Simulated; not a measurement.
The system is LiBr.

```
Br Li
1.0
     4.13987    0.00000    0.00000
    -2.06994    3.58523    0.00000
     0.00000    0.00000    6.69329
Br Li
2 2
Direct
  0.33333 0.66667 0.99812
  0.66667 0.33333 0.49812
  0.33333 0.66667 0.37688
  0.66667 0.33333 0.87688
```

The cell comes from a database or a generator and needn't be the stable form of this composition.

| Item | Value |
| --- | --- |
| Program | unnamed code |
| Task | single point |
| Functional | PBE |
| Potentials or basis | built-in PAW |
| Cutoff | 420 eV (not typed: the program's choice for these potentials) |
| k mesh | 8 × 8 × 4 |
| Occupations | fermi-dirac, width 0.05 eV |
| Spin | no spin polarisation |

On this cell: pressure 0.7 GPa; largest force 0.004 eV/Å; band gap on the k mesh 5.01 eV, direct.

The same run follows on a disturbed copy (atoms moved at random, drawn with an rms of 0.05 Å):

```xyz
4
Lattice="4.1399 0.0000 0.0000 -2.0699 3.5852 0.0000 0.0000 0.0000 6.6933" Properties=species:S:1:pos:R:3 pbc="T T T"
Br   -0.0193    2.3847    6.6684
Br    2.0924    1.1646    3.3755
Li   -0.0047    2.4014    2.5446
Li    2.0154    1.1991    5.8361
```

Q: What does the disturbed cell give?

A: The energy moves by +2.7 meV/atom; pressure 0.7 GPa; largest force 0.198 eV/Å; band gap on the k mesh 5.00 eV, direct.

Forces on the atoms (eV/Å):
```
Br  -0.058  0.018  0.089
Br  -0.053  0.084 -0.171
Li   0.043 -0.081 -0.062
Li   0.068 -0.022  0.144
```

Stress tensor (GPa, compression positive):
```
 0.55  0.00 -0.14
 0.00  0.77  0.12
-0.14  0.12  0.85
```

A k mesh can miss the band edges.

Cost: of two timed runs behind this (PBE single point; inputs of 4 atoms), the shorter took 1.5 s of wall time and the longer 9.4 s, on 2 threads of Arm Neoverse V2. Launch command: `dft run input.yaml --threads 2 --pin off --max-ram 5120MiB --backend cpu --events-out ev --progress --plain --runs-dir out`. The hosts were shared, and the program was a development build.
